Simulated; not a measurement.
A crystal relaxed with r2SCAN in a plane-wave code has space group I-4 (No. 82) and a = 5.596 Å, c = 10.169 Å.

```json
{"atom": "Al", "site": "2c", "x": "0.0000", "y": "0.5000", "z": "0.2500"}
{"atom": "Al", "site": "2b", "x": "0.5000", "y": "0.5000", "z": "0.0000"}
{"atom": "Xx", "site": "2a", "x": "0.0000", "y": "0.0000", "z": "0.0000"}
{"atom": "S", "site": "8g", "x": "0.7798", "y": "0.2361", "z": "0.3661"}
```

The r2SCAN gap is indirect, 3.36 eV (k = (0.224, -0.224, 1/3) to Γ), below the direct gap of 3.45 eV at Γ. The HSE06 gap is indirect, 3.94 eV (k = (0.224, -0.224, 1/3) to Γ), below the direct gap of 4.00 eV at Γ. PBE0 gives an indirect gap of 4.63 eV, from k = (0.224, -0.224, 1/3) to Γ; the least direct gap is 4.69 eV at Γ. Meshes: r2SCAN 6×6×6, HSE06 4×4×4, PBE0 4×4×4.

Q: Which element is Xx?
A. Mg
B. Zn
C. Hg
D. Cd

A: D. Xx is Cd: Al2CdS4 (I-4) from a database of computed structures. Al is surrounded by 4 S at 2.26 Å; Cd is surrounded by 4 S at 2.55 Å; S is surrounded by 2 Al at 2.26 Å and 1 Cd at 2.55 Å.

(Simulation; spin polarisation is off.)

Spin-orbit coupling is left out.

Where an edge lies off the special points, it is a point of the mesh or the k point where a search put PBE's edge or least direct gap, reused for the other functionals, whose own edges may lie a little apart.

Coordinates of k points refer to the reciprocal vectors of the primitive cell of the runs.

The meshes of the hybrids are coarse, so their gaps aren't converged to the digits shown.

Timing: 7 timed runs behind this (inputs of 7 atoms) took 12 s to 2.3 min of wall time each (median 35 s), on 2 threads of AMD EPYC 7R13 (Zen 3), plus one NVIDIA H100 GPU for 2 of the runs. For example: PBE band structure, 20 s on 2 threads; HSE06 single point, 2.3 min on one NVIDIA H100 GPU, with 2 threads. The times give a sense of scale, and aren't a controlled comparison. The hosts were shared, so the times are rough. The program was a development build.
